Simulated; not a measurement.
## CuPd under changes of volume

One of the cells (13.408 Å³/atom); the others are scaled copies at fixed shape and fractional positions:

```
Pd Cu
1.0
     1.35458    0.78207    4.21895
    -1.35458    0.78207    4.21895
     0.00000   -1.56413    4.21895
Pd Cu
1 1
Direct
  0.50000 0.50000 0.50000
  0.00000 0.00000 0.00000
```

The cell comes from a database or a generator and needn't be the stable form of this composition.

```yaml
Program: an electronic-structure code
Functional: r2SCAN
Potentials_or_basis: built-in PAW
Cutoff: "500 eV (not typed: the program's choice for these potentials)"
k_mesh: 11 × 11 × 11
Occupations: fermi-dirac, width 0.05 eV
Spin: no spin polarisation
```

```tsv
volume (Å³/atom)	energy over the lowest point (meV/atom)	pressure (GPa)
12.604	25.64	11.7
12.872	10.05	7.1
13.140	1.81	3.0
13.408	0.00	-0.6
13.676	3.86	-3.8
13.945	12.68	-6.6
14.213	?	?
```

Question: What does the run at 14.213 Å³/atom give?

Answer: Energy over the lowest point 25.89 meV/atom; pressure -9.1 GPa.

Worked out: A Birch-Murnaghan fit of order 3 (a polynomial in V^(-2/3)) to the other rows has its minimum at 13.35 Å³/atom with B0 = V·E''(V) = 172 GPa and B' = 5.6 at fixed shape and positions, which overstates the stiffness. It gives 25.81 meV/atom at 14.213 Å³/atom, against the run's 25.89, and -dE/dV = -9.0 GPa, against -9.1.

Energies are extrapolated to zero smearing.

Caveats: the PAW data sets come from PBE, with cores solved anew for the run's functional, which leaves a small shift of forces and pressure.

Time and hardware: 7 timed runs behind this (r2SCAN single point; inputs of 2 atoms) took 4.3 to 7.1 s of wall time each (median 5.3 s), on 2 threads of Intel Xeon Platinum 8375C (Ice Lake). Launch command: `dft run input.yaml --threads 2 --pin off --max-ram 5632MiB --backend cpu --events-out ev --progress --plain --runs-dir out`. The hosts were shared, and the program was a development build.
